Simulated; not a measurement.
# Cs₂LiIrC₆N₆: which input changes reach the field gradients?

Cell: a computed structure from the Materials Project (it need not be an observed phase), taken as it stands.

Space group Fm-3m (No. 225); a = 10.8597 Å.

```
site  Wyckoff  site symmetry       x       y       z
  Cs       8c           -43m  0.7500  0.7500  0.7500
  Li       4b           m-3m  0.5000  0.5000  0.5000
  Ir       4a           m-3m  0.0000  0.0000  0.0000
   C      24e           4m.m  0.1862  0.5000  0.5000
   N      24e           4m.m  0.7057  0.5000  0.5000
```

One atom of each set is listed; the run and its k-mesh use a cell of 16 atoms with edges of 7.68, 7.68, 7.68 Å.

Reference run. Method: Kohn–Sham DFT, PBE, plane waves and PAW, scalar-relativistic, 420 eV cutoff, Γ-centred 5×5×5 k-points, Fermi–Dirac smearing 0.05 eV.

It gives V_zz (10²¹ V/m²) N -7.43 (η 0.00), C -4.77 (η 0.00), among others. Each of these runs changes the input as listed (caps on SCF iterations aside):

A. kpoints.mp_grid.grid: [5, 5, 5] → [5, 4, 6]
B. total_charge: not typed → -1; scf.mixing.algorithm: not typed → broyden; scf.mixing.beta: not typed → 0.2; scf.mixing.ndim: not typed → 2

Q: Which of these changes matter for the gradients?

A: 

| run | N V_zz (η) | C V_zz (η) | largest change of a gradient tensor, all atoms | note |
| --- | --- | --- | --- | --- |
| A | -7.43 (0.00) | -4.77 (0.00) | 0.00 | converged; mesh coarser than the reference's; the mesh lowers the symmetry |
| B | -7.04 (0.00) | -4.68 (0.00) | 0.38 | converged; cell charge -1 on a uniform background; no gap left; odd number of electrons without spin polarisation |

Run B moves them most, on N (V_zz from -7.43 to -7.04). Run A holds a mesh that breaks the symmetry, which doesn't reach the result here.

In run B the shift comes from total_charge: the other keys steer the path to self-consistency or leave the density as it is.

On the reference run: The largest force is 0.4 eV/Å, so the atoms aren't at the calculated equilibrium and relaxing them would move these values. Without spin–orbit coupling the gradients at and beside Ir can be off by some per cent, at some sites by more.

Timing: 3 timed runs behind this (inputs of 16 atoms) took 30 s to 2.4 min of wall time each, on one thread of Arm Neoverse V1. Launch command: `dft run input.yaml --threads 1 --pin off --max-ram 2560MiB --backend cpu --events-out ev --progress --plain --runs-dir out`. The hosts were shared, and the program was a development build.
